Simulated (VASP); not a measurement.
Input of a VASP 6.6.1 run:

Contents of INCAR:

```
SYSTEM = SrTe
PREC     = Accurate       ! precision mode
ENCUT    = 520            ! plane-wave cutoff, eV
EDIFF    = 1E-7           ! SCF threshold, eV
ISMEAR   = 0              ! smearing method
SIGMA    = 0.05           ! smearing width, eV
LREAL    = .False.        ! projectors in reciprocal space
LASPH    = .True.         ! aspherical terms in the spheres
NELM     = 100            ! most SCF steps
ALGO     = Fast           ! electronic algorithm
ISIF     = 2              ! what is computed and relaxed
LWAVE    = .False.        ! write WAVECAR
LCHARG   = .True.         ! write CHGCAR
GGA      = PE             ! functional
LELF     = .True.         ! ELF
LVHAR    = .True.       
NBANDS   = 15             ! bands
```

File KPOINTS:

```
Automatic mesh
0
Gamma
  8 8 8
  0 0 0
```

The input POSCAR:

```
SrTe
1.0
    4.1798941100      0.0000000000      0.0000000000
    0.0000000000      3.9959378900      0.0000000000
    0.0000000000      0.0000000000      4.0879160000
Sr Te
1 1
Direct
    0.0000000000      0.0000000000      0.0000000000
    0.5000000000      0.5000000000      0.5000000000
```

Potentials or basis: VASP PAW PBE potentials, release 64 (Sr_sv, Te).

Run with:

```bash
$ cat potpaw_PBE.64/Sr_sv/POTCAR potpaw_PBE.64/Te/POTCAR > POTCAR
$ mpirun -np 1 vasp_std > vasp.out
```

(1) What does it give for the pressure?

(2) Estimate the band gap on the k mesh.

Answers

(1) 0.1 GPa.

(2) 0.16 eV, direct.

Caveat: spin-orbit coupling is left out, which moves the levels of the heavy elements.

Run time: the PBE single point behind this (2 atoms in its input) needed 78 s of wall time on one MPI rank of Intel Xeon Platinum 8488C (Sapphire Rapids). The host was shared with other jobs, which can slow a run.
